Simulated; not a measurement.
# SiO2: a vibration from a frozen displacement

These are results of DFT LDA, scalar-relativistic, plane waves, PAW, not measurements. Settings: plane waves to 420 eV, k-mesh 6×6×4 (Γ-centred), Gaussian smearing 0.05 eV. No spin polarisation. Energies are free energies at this smearing, counted from the undisturbed cell; pressure is positive in compression.

Zero of the scan (relaxed at this level; this form isn't the usual structure):

```yaml
crystal:
  lattice:
    - [5.03870, 0.00000, 0.00000]
    - [-2.51935, 4.36364, 0.00000]
    - [0.00000, 0.00000, 5.52485]
  atoms:
    - { symbol: Si, position: [0.00000, 0.50000, 0.33333] }
    - { symbol: Si, position: [0.50000, 0.50000, 0.66667] }
    - { symbol: Si, position: [0.50000, 0.00000, 0.00000] }
    - { symbol: O, position: [0.58439, 0.79220, 0.83333] }
    - { symbol: O, position: [0.79220, 0.58439, 0.50000] }
    - { symbol: O, position: [0.79220, 0.20780, 0.16667] }
    - { symbol: O, position: [0.41561, 0.20780, 0.83333] }
    - { symbol: O, position: [0.20780, 0.41561, 0.50000] }
    - { symbol: O, position: [0.20780, 0.79220, 0.16667] }
```

Atom 4 (O) is moved by x along the Cartesian unit vector (0.707, -0.707, 0.000); the cell and all other atoms stay fixed. The cell's volume is 121.48 Å³; the moved atoms weigh 15.999 u together and the others 164.250 u.

```
  x (Å)  ΔE (meV/cell) total force on the moved atoms along the move (eV/Å) pressure (GPa)
-0.2000         880.17                                                9.3355          3.2970
-0.1333         376.49                                                5.8464          1.5584
-0.0667          91.29                                                2.7772          0.4720
 0.0000           0.00                                                0.0000         -0.0040
 0.0333          21.93                                               -1.3108         -0.0241
 0.0667          87.19                                               -2.5921          0.0958
 0.1000         194.45                                               -3.8472          0.3512
 0.1333         343.27                                               -5.0891          0.7382
 0.1667         533.96                                               -6.3292          1.2551
 0.2000         765.30                                               -7.5651          1.8951
```

Q: What frequency belongs to this motion?

A: The force constant is k = −dF/dx = 40.121 eV/Å², from the parabola through x = -0.0667, 0 and 0.0333. In every cell the moved atoms swing against the rest, so the mass is μ = m₁m₂/(m₁ + m₂) = 14.579 u, and ν̃ = 521.5 cm⁻¹ × √(|k|/μ) = 865 cm⁻¹. The pattern needn't be a normal mode: ν̃² is then a weighted mean of the squared nonzero frequencies at the zone centre of this cell, taken without macroscopic field, so it lies between the lowest and the highest of them.

Q: How far does the harmonic law reach?

A: At x = -0.200 Å, kx²/2 = 802.43 meV against the computed 880.17 meV (+9.7 %): the well stiffens in this direction at large amplitude.

Time and hardware: 10 of the runs behind this (LDA single point; inputs of 9 atoms) took 7.6 to 21 s of wall time each (median 9.4 s), on 2 threads of AMD EPYC (Zen 3) or virtual AMD Turin (Zen 5). Launch command: `dft run input.yaml --threads 2 --pin off --max-ram 5120MiB --backend cpu --events-out ev --progress --plain --runs-dir out`. The hosts were shared, and the program was a development build.
